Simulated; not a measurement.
A plane-wave run on K₂PtS₂

input.yaml

```yaml
crystal:
  lattice:
    - [0.0, 0.0, 3.624781]
    - [4.73039, -3.574297, 1.81239]
    - [4.73039, 3.574297, -1.81239]
  atoms:
    - { symbol: K, position: [0.5, 0.692, 0.692] }
    - { symbol: K, position: [0.5, 0.308, 0.308] }
    - { symbol: Pt, position: [0.0, 0.0, 0.0] }
    - { symbol: S, position: [0.716, 0.784, 0.216] }
    - { symbol: S, position: [0.284, 0.216, 0.784] }
  symmetry: { tolerance: 0.0003 }
kpoints:
  mp_grid: { grid: [4, 4, 4], shift: [0, 0, 0] }
magnetization:
  spin_polarized: false
scf:
  occupations: { method: gaussian, width: 0.0287 }
hamiltonian:
  pseudopotentials: { kind: paw }
  xc: pbe0
basis:
  ecutwfc: 420
  fft_grid_basis: typed
output:
  forces: true
  stress: true
  eigenvalues: true
  bader: true
  populations: true
  elf: true
  write_potential: true
  volumetric_format: npy
  dos:
    e_range: [-12, 8]
    de: 0.05
    projected: { site_lists: { K: [K], Pt: [Pt], S: [S] } }
```

Parts of the output:

```
Free energy (F): -17410.9566 eV
Frozen-core exchange: fock
Harris-Foulkes:  -17410.9566 eV  (|F-HF|=5.82e-11)
Internal energy: -17410.9566 eV  (E = F + TS)
E sigma→0 (E₀):  -17410.9566 eV
Fermi energy:    7.5995 eV
--- Per-component energies (eV) ---
  E_band       = -659.0599
  E_kinetic    = 1362.9013
  E_local      = -4453.3326  (includes V_loc(G=0)·N_el)
  E_nonlocal   = 282.6999
  E_hartree    = 1713.0556
  E_xc         = -560.7109
  E_vxc        = -624.2142  (∫ρ·V_xc dr)
  E_exx        = -154.7670  (= α·E_x^exact, valence–valence)
  E_paw        = -12234.1537  (= ΣΔE_a)
  E_vpaw       = -343.6923  (= ΣTr[D̂ρ^β])
  E_aug_tail   = 0.0002  (compensation charges beyond the density's cutoff)
  E_ewald      = -3364.1635
  E_core_change = -2.4859  (= ΣΔE_core)
  E_smearing   =  0.0000  (= −TS)
--- Stress (GPa, compression-positive) ---
       -0.0214       0.0000       0.0000
        0.0000      -1.0186       0.0000
        0.0000       0.0000      -1.1128
  P = ⅓ Tr σ = -0.7176 GPa (-7.176 kbar)
--- Löwdin populations: 5 sites ---
  site symbol       q [e]
     0      K      8.2758
     1      K      8.2758
     2     Pt     17.7309
     3      S      6.7204
     4      S      6.7204
  spilling = 0.0058 (of n_electrons = 48.0000)
--- Bader charges: 5 sites ---
  site symbol  charge [e]  shift [e]
     0      K      0.8074     0.0000
     1      K      0.8074     0.0000
     2     Pt      0.0824     0.0087
     3      S     -0.8486     0.0044
     4      S     -0.8486     0.0044
```

Origin: a database entry at a rescaled volume. Caveats: the exchange threshold is loose for a stress; the SCF threshold is loose for a stress; hybrid functional on a coarse k mesh.

Run time: the run behind this (5 atoms in its input) needed 80 s of wall time on 2 threads (processor not recorded). The program was a development build.
